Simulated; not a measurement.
The same calculation of Sr2GaSbO6, space group Fm-3m as a Python script and as an input file (Python API).

`sr2gasbo6.py`
```python
# -*- coding: utf-8 -*-
"""Single point of Sr2GaSbO6."""

import argparse

import dft as az
import numpy as np

parser = argparse.ArgumentParser(description="Single point of Sr2GaSbO6.")
parser.add_argument("--k-spacing", type=float, required=True, help="k-point sampling")
parser.add_argument("--occupations", required=True, help="how the bands are filled")
args = parser.parse_args()


def main():
    crystal = (
        az.Lattice.of((0.0, 3.9887, 3.9887), (3.9887, 0.0, 3.9887), (3.9887, 3.9887, 0.0))
        .atom("Sr", (0.25, 0.25, 0.25))
        .atom("Sr", (0.75, 0.75, 0.75))
        .atom("Ga", (0.0, 0.0, 0.0))
        .atom("Sb", (0.5, 0.5, 0.5))
        .atom("O", (0.7499, 0.2501, 0.7499))
        .atom("O", (0.2501, 0.2501, 0.7499))
        .atom("O", (0.7499, 0.7499, 0.2501))
        .atom("O", (0.7499, 0.2501, 0.2501))
        .atom("O", (0.2501, 0.7499, 0.2501))
        .atom("O", (0.2501, 0.7499, 0.7499))
    )

    # settings of the run
    model = (
        crystal.calculation()
        .functional(az.Functional.PBESOL)  # exchange and correlation
        .pseudopotentials("paw")  # how the cores are treated
        .kpoints(spacing=args.k_spacing)  # sampling of the Brillouin zone
        .occupations(args.occupations)  # no smearing
        .compute(potential=True)
        .xc_energy_on_converged_density(["revpbe", "rpbe", "blyp"])
    )
    res = model.run(threads=1, backend="cpu")
    r = res.report

    n_atoms = len(r["lattice"]["sites"])
    print("F =", round(r["free_energy_ev"], 4), "eV for", n_atoms, "atoms")
    print("E(sigma -> 0) =", round(r["energy_sigma0_ev"], 4), "eV, TS =", round(r["entropy_ts_ev"], 5), "eV")
    print("closed by", r["closed_by"], "after", r["n_iterations"], "iterations")

    v = res.potential()
    line = v.v_es_ev.mean(axis=(0, 1))
    print("planar mean of the electrostatic potential along the third grid axis (eV):")
    print(np.round(line[:: max(len(line) // 12, 1)], 3))

    terms = r["components"]
    print({name: round(terms[name], 3) for name in ("e_kinetic", "e_hartree", "e_xc", "e_local", "e_nonlocal")})

    print("other functionals on this density (not self-consistent, eV)")
    for entry in r.get("xc_energy_on_converged_density", []):
        print(entry["functional"], {k: round(v, 3) for k, v in entry.items() if isinstance(v, float)})


if __name__ == "__main__":
    main()
```

```console
$ python sr2gasbo6.py --k-spacing 0.4 --occupations fixed
DeckWarning: basis.ecutwfc = 420 eV, auto-derived from the records' recommended cutoffs: set by Sr (normal level)
F = -20508.2511 eV for 10 atoms
E(sigma -> 0) = -20508.2511 eV, TS = 0.0 eV
closed by deck_thresholds after 7 iterations
planar mean of the electrostatic potential along the third grid axis (eV):
[ 9.357  8.744  3.715 -2.048 -1.265  4.75   7.573  7.726  6.464  0.481
 -2.685  1.429  7.859  9.309]
{'e_kinetic': 1867.045, 'e_hartree': 2552.523, 'e_xc': -986.821, 'e_local': -6433.587, 'e_nonlocal': 1505.154}
other functionals on this density (not self-consistent, eV)
revpbe {'e_xc_with_core_ev': -13862.001}
rpbe {'e_xc_with_core_ev': -13872.77}
blyp {'e_xc_with_core_ev': -13897.763}
```
(Warnings from the package without file and line.)

`input.yaml`:
```yaml
crystal:
  lattice:
    - [0.0, 3.9887, 3.9887]
    - [3.9887, 0.0, 3.9887]
    - [3.9887, 3.9887, 0.0]
  atoms:
    - { symbol: Sr, position: [0.25, 0.25, 0.25] }
    - { symbol: Sr, position: [0.75, 0.75, 0.75] }
    - { symbol: Ga, position: [0.0, 0.0, 0.0] }
    - { symbol: Sb, position: [0.5, 0.5, 0.5] }
    - { symbol: O, position: [0.7499, 0.2501, 0.7499] }
    - { symbol: O, position: [0.2501, 0.2501, 0.7499] }
    - { symbol: O, position: [0.7499, 0.7499, 0.2501] }
    - { symbol: O, position: [0.7499, 0.2501, 0.2501] }
    - { symbol: O, position: [0.2501, 0.7499, 0.2501] }
    - { symbol: O, position: [0.2501, 0.7499, 0.7499] }
kpoints:
  mp_grid: { kspacing: 0.4 }
hamiltonian:
  xc: pbesol
  pseudopotentials: { kind: paw }
scf:
  occupations: { method: fixed }
output:
  write_potential: true
  xc_energy_on_converged_density: [revpbe, rpbe, blyp]
```

Launched from the shell:
```console
$ dft run input.yaml --threads 1 --pin off --max-ram 3072MiB --backend cpu --events-out ev --progress --plain --runs-dir out
Engine: dft, x86_64-unknown-linux-gnu
Pseudopotentials: kind: paw
Pseudopotential: Sr, paw, valence charge 10, recommended cutoff 420 eV (normal), Sr.paw
Pseudopotential: Ga, paw, valence charge 13, recommended cutoff 420 eV (normal), Ga.paw
Pseudopotential: Sb, paw, valence charge 15, recommended cutoff 420 eV (normal), Sb.paw
Pseudopotential: O, paw, valence charge 6, recommended cutoff 420 eV (normal), O.paw
Functional definition: PBEsol
  exchange = pbesol_x
  correlation = pbesol_c
Crystal: 10 atoms, lattice volume = 126.918 Å³
Basis set: ecut = 420 eV, 2445 PW (Γ)
Bands: 52, of which v1, the nominal top of the filled ones, is band 42 counted from 1 (41 counted from 0)
Symmetry: 48 space group operations
Space group: Fm-3m (ITA 225), of the structure as read, at distance tolerance 5.0e-5 Å
k-points: 8 of 64
Non-local potential: Sr, projectors of the file, l = 0: 3, l = 1: 2, l = 2: 2
Non-local potential: Ga, projectors of the file, l = 0: 2, l = 1: 2, l = 2: 3, l = 3: 1
Non-local potential: Sb, projectors of the file, l = 0: 2, l = 1: 2, l = 2: 2, l = 3: 2
Non-local potential: O, projectors of the file, l = 0: 2, l = 1: 2, l = 2: 1
PAW form: soft (Blöchl's): semilocal exchange-correlation on the pseudo side does not see the compensation charge
PAW frozen core: Sr, regenerated for the run's functional, and the local potential with it (the file was generated under x = pbe(κ = 0.804, μ = 0.2195149727645171), c = pbe(β = 0.06672455060314922))
PAW frozen core: Ga, regenerated for the run's functional, and the local potential with it (the file was generated under x = pbe(κ = 0.804, μ = 0.2195149727645171), c = pbe(β = 0.06672455060314922))
PAW frozen core: Sb, regenerated for the run's functional, and the local potential with it (the file was generated under x = pbe(κ = 0.804, μ = 0.2195149727645171), c = pbe(β = 0.06672455060314922))
PAW frozen core: O, regenerated for the run's functional, and the local potential with it (the file was generated under x = pbe(κ = 0.804, μ = 0.2195149727645171), c = pbe(β = 0.06672455060314922))
PAW one-centre angular grid: Sr, 110 points (default); XC on 64 Gauss nodes
PAW one-centre angular grid: Ga, 590 points (default); XC on 64 Gauss nodes
PAW one-centre angular grid: Sb, 590 points (default); XC on 64 Gauss nodes
PAW one-centre angular grid: O, 110 points (default); XC on 64 Gauss nodes
Initial density: superposition of atomic densities (neutral atoms: chi_scale 0, normalization atom), corrected by the library's trained network
Initial wavefunctions: pseudopotential atomic-orbital guess
Functional: x = pbesol(κ = 0.804, μ = 0.12345679012345678), c = pbesol(β = 0.046)
Listed functional: x = revpbe(κ = 1.245, μ = 0.2195149727645171), c = pbe(β = 0.06672455060314922)
Listed functional: x = rpbe, c = pbe(β = 0.06672455060314922)
Listed functional: x = b88, c = lyp
SCF iter   1: F=—  HF=-20508.315967 eV  |F-HF|=—  |Δ(HF+E_count)|=         —  Δρ=1.50e-2  dr2=2.32e-1  ethr=1.77e-3  ⟨swp⟩=5.2  Hψ=1653  notcnv=0  defer=59
preconditioner: auto → Resta (q_TF=auto, 2.547 Å⁻¹)  ε∞=3.6  [insulator: Δε(μ)=0.526 eV  Ē_g=18.139 eV  n_scr=26 (ndim 8)  ℏωp=29.5 eV  f_vac=0.001  ε∞_Penn≈3.6]
SCF iter   2: F=—  HF=-20508.251925 eV  |F-HF|=—  |Δ(HF+E_count)|=   6.40e-2  Δρ=2.47e-3  dr2=4.17e-3  ethr=2.76e-4  ⟨swp⟩=2.6  Hψ=785  notcnv=0  defer=61
SCF iter   3: F=—  HF=-20508.251268 eV  |F-HF|=—  |Δ(HF+E_count)|=   6.57e-4  Δρ=1.08e-3  dr2=1.38e-3  ethr=4.97e-6  ⟨swp⟩=2.4  Hψ=726  notcnv=0  defer=63
SCF iter   4: F=—  HF=-20508.251165 eV  |F-HF|=—  |Δ(HF+E_count)|=   1.04e-4  Δρ=4.24e-4  dr2=1.77e-4  ethr=1.65e-6  ⟨swp⟩=2.1  Hψ=526  notcnv=0  defer=62
SCF iter   5: F=—  HF=-20508.251102 eV  |F-HF|=—  |Δ(HF+E_count)|=   6.28e-5  Δρ=1.00e-4  dr2=1.15e-5  ethr=2.11e-7  ⟨swp⟩=2.0  Hψ=656  notcnv=0  defer=59
SCF iter   6: F=—  HF=-20508.251102 eV  |F-HF|=—  |Δ(HF+E_count)|=   3.30e-7  Δρ=2.74e-5  dr2=9.03e-7  ethr=1.37e-8  ⟨swp⟩=2.0  Hψ=657  notcnv=0  defer=52
SCF iter   7: F=-20508.251103 eV  HF=-20508.251103 eV  |F-HF|=9.55e-9  |Δ(HF+E_count)|=   7.24e-7  Δρ=4.16e-6  dr2=2.47e-8  ethr=1.19e-10  ⟨swp⟩=15.4  Hψ=2180  notcnv=0
SCF 1 converged in 7 iterations: F = -20508.251103 eV  dr2 = 2.47e-8
  greatest PAW one-centre occupation: 0.998 electrons in one spin orbital (limit 2), on the Sb atom at site 3 (counted from 0), in its partial waves of l = 2
SCF converged after 7 iterations
Free energy (F): -20508.251103 eV
Harris-Foulkes:  -20508.251103 eV  (|F-HF|=9.55e-9)
Internal energy: -20508.251103 eV  (E = F + TS)
E sigma→0 (E₀):  -20508.251103 eV
Fermi energy:    9.356492 eV
--- Per-component energies (eV) ---
  E_band       = -235.622182
  E_kinetic    = 1867.045118
  E_local      = -6433.587188  (includes V_loc(G=0)·N_el)
  E_nonlocal   = 1505.154022
  E_hartree    = 2552.522509
  E_xc         = -986.821387
  E_vxc        = -1040.344336  (∫ρ·V_xc dr)
  E_paw        = -12673.475156  (= ΣΔE_a)
  E_vpaw       = -1238.949442  (= ΣTr[D̂ρ^β])
  E_aug_tail   = 0.014529  (compensation charges beyond the density's cutoff)
  E_ewald      = -6340.778806
  E_core_change = 1.675257  (= ΣΔE_core)
  E_smearing   = -0.000000  (= −TS)
  E_closure    = -0.000000  (closes the sum)
  Σ components = -20508.251103   (vs F -20508.251103, Δ=0.00e0)
--- E_xc of listed functionals on the converged density (eV per cell; not total energies) ---
  on the closing iteration's output density plus the core of the run's pseudopotentials (for a meta-GGA, its output tau too, plus the cores' where a run under it adds that), as the run's own E_xc is; on PAW an entry holds the one-centre parts besides; self-consistent for pbesol alone
  E_xc = -13862.000913  revpbe
  E_xc = -13872.770025  rpbe
  E_xc = -13897.763092  blyp
--- Band table (eV; the first three rows and the last of 8) ---
  k-point 0: bands = ["-23.3008", "-23.2525", "-19.2268", "-19.2268", "-19.0190", "-19.0190", "-19.0190", "-9.2043", "-7.4821", "-7.4821", "-7.4821", "-6.8127", "-6.8127", "-5.5303", "-5.5303", "-5.5303", "-5.3214", "-5.3214", "-5.3214", "-3.7231", "-3.7231", "-3.7231", "-3.3914", "-3.3914", "-0.5524", "3.9391", "3.9391", "3.9391", "6.6513", "6.6513", "6.6513", "8.2154", "8.2154", "8.2154", "8.2664", "8.2664", "8.5364", "8.5364", "8.5364", "9.3565", "9.3565", "9.3565", "10.0122", "14.6613", "14.6613", "14.8704", "14.8704", "14.8704", "15.4378", "16.6858", "16.6858", "16.6858"]
  k-point 1: bands = ["-23.2929", "-23.2590", "-19.2270", "-19.2270", "-19.0190", "-19.0190", "-19.0185", "-9.1168", "-7.8935", "-7.5290", "-7.5290", "-6.8325", "-6.8325", "-5.4286", "-5.4286", "-5.2781", "-5.2758", "-5.2758", "-5.1991", "-3.7318", "-3.7257", "-3.7257", "-3.4822", "-3.4822", "0.0302", "3.1796", "4.4567", "4.4567", "6.4206", "6.7192", "6.7192", "7.4301", "7.5572", "7.5572", "7.8032", "7.8032", "8.3637", "8.5364", "8.5364", "9.0050", "9.0050", "9.1732", "11.4893", "14.9873", "15.3135", "15.3135", "15.8062", "15.8062", "16.1778", "17.1539", "17.1539", "17.2991"]
  k-point 2: bands = ["-23.2755", "-23.2751", "-19.2271", "-19.2271", "-19.0189", "-19.0189", "-19.0180", "-8.9432", "-8.3315", "-7.5699", "-7.5699", "-6.8579", "-6.8579", "-5.3093", "-5.3093", "-5.2394", "-5.2394", "-5.0927", "-5.0566", "-3.7432", "-3.7292", "-3.7292", "-3.5789", "-3.5789", "0.9998", "2.1025", "5.5498", "5.5498", "6.1110", "6.1110", "6.3818", "6.5135", "7.1049", "7.1049", "7.2288", "7.2288", "8.5892", "8.5892", "8.6866", "8.7485", "8.7485", "8.8169", "13.1956", "14.2075", "16.3694", "16.3694", "16.4448", "16.4448", "16.8661", "16.9872", "17.6514", "17.6514"]
  k-point 7: bands = ["-23.2748", "-23.2748", "-19.2276", "-19.2269", "-19.0187", "-19.0183", "-19.0183", "-8.9682", "-8.2006", "-7.6581", "-7.6581", "-7.0981", "-6.8115", "-5.2499", "-5.2432", "-5.1753", "-5.1753", "-5.0509", "-5.0047", "-3.7402", "-3.7385", "-3.7385", "-3.7331", "-3.5265", "1.7831", "3.0028", "4.2769", "4.2769", "6.1486", "6.1486", "6.3640", "6.5799", "7.3799", "7.3799", "7.5362", "7.8036", "7.8036", "7.8198", "8.1531", "8.2038", "8.7745", "8.7745", "14.2056", "15.6213", "16.8007", "16.8007", "17.3024", "17.3024", "17.4536", "17.4931", "17.6878", "17.8388"]
```

Caveats:
- Total energies depend on the potentials; only differences at equal settings carry meaning. A total without «per atom» is that of the cell as typed.
- The energy terms are those on the plane-wave grid, with the one-centre PAW part apart; the terms shown are only some of the summands, so they needn't add up to F.
- The structure comes from a database of computed cells and needn't be a stable or known phase.
- Wall time of the script: 5.7 s on 1 thread of Intel(R) Xeon(R) Platinum 8259CL CPU @ 2.50GHz (Skylake/Cascade Lake) (shared host), peak memory 0.49 GiB.

(A comment or docstring line of the script was reworded after the run, the code is as it ran; lines on the test bed's own set-up are left out of the output.)
